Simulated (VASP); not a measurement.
Set up this calculation in VASP 6.6.1, as the native input.

```
Task                   : single point
Functional             : PBE
Potentials or basis    : VASP PAW PBE potentials, release 64 (H, C)
Cutoff                 : 520 eV
k mesh                 : 6 × 6 × 6
Occupations            : gaussian, width 0.02 eV
Spin                   : no spin polarisation
Dipole correction      : no
Further INCAR settings : ALGO = Fast; EDIFF = 1e-06; NBANDS = 12
```

The structure of H4C lies in POSCAR:

```
H4C
1.0
   -2.5029185331      2.5029185331      2.5029185331
    2.5029185331     -2.5029185331      2.5029185331
    2.5029185331      2.5029185331     -2.5029185331
H C
4 1
Direct
    0.0000000000      0.0000000000      0.7472112713
    0.7472112713      0.0000000000      0.0000000000
    0.0000000000      0.7472112713      0.0000000000
    0.2527887287      0.2527887287      0.2527887287
    0.0000000000      0.0000000000      0.0000000000
```

The cell comes from a database or a generator and needn't be the stable form of this composition.

These files were run (other wordings do the same):

INCAR

```
SYSTEM = H4C
  PREC = Accurate
  ENCUT = 520
  EDIFF = 1E-6
  ISMEAR = 0
  SIGMA = 0.02
  LREAL = .False.
  LASPH = .True.
  NELM = 100
  ALGO = Fast
  ISIF = 2
  LWAVE = .False.
  LCHARG = .False.
  GGA = PE
  NBANDS = 12
```

KPOINTS

```
regular mesh
0
Gamma
  6 6 6
  0 0 0
```

Potentials or basis: VASP PAW PBE potentials, release 64 (H, C).

Command:

```sh
$ cat potpaw_PBE.64/H/POTCAR potpaw_PBE.64/C/POTCAR > POTCAR
$ mpirun -np 1 vasp_std > vasp.out
```

It gave:

```yaml
Pressure: -0.1 GPa
Largest_force: 0.015 eV/Å
Band_gap_on_the_k_mesh: 7.63 eV, direct
```

It took 12 s on 1 thread of Intel(R) Xeon(R) Platinum 8259CL CPU @ 2.50GHz (Skylake/Cascade Lake), on a shared host, peak memory 0.16 GiB.
